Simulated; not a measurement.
The system is NiPt.

```
Pt Ni
1.0
     2.70994    0.00000    0.00000
     0.00000    2.70994    0.00000
     0.00000    0.00000    3.57832
Pt Ni
1 1
Direct
  0.00000 0.00000 0.00000
  0.50000 0.50000 0.50000
```

The cell comes from a database or a generator and needn't be the stable form of this composition.

Base run:

- Program: an electronic-structure code
- Functional: PBE
- Potentials or basis: built-in PAW
- Cutoff: 420 eV (not typed: the program's choice for these potentials)
- k mesh: 8 × 8 × 6
- Occupations: fermi-dirac, width 0.05 eV
- Spin: collinear spin, ferromagnetic start
- Starting moments: [0.0, 0.2] μB
- Fixed moment: 0.2 μB

Its results: pressure 3.0 GPa; site moments Pt +0.06; Ni +0.15 μB.

**Question.** The run is repeated on the same cell with these changes: fixed moment from 0.2 μB to 1.5 μB; moments at the start from [0.0, 0.2] to [0.0, 1.5]. What comes out?

**Answer.** Pressure 6.2 GPa; site moments Pt +0.50; Ni +1.02 μB.

Caveats: the total moment is fixed, so each spin has its own Fermi level; the thresholds are loose for stress.

Time and hardware: of two timed runs behind this (PBE single point; inputs of 2 atoms), the shorter took 3.3 s of wall time and the longer 3.6 s, on 2 threads of Intel Xeon Platinum 8259CL (Skylake/Cascade Lake). The hosts were shared, so the times are rough. The program was a development build.
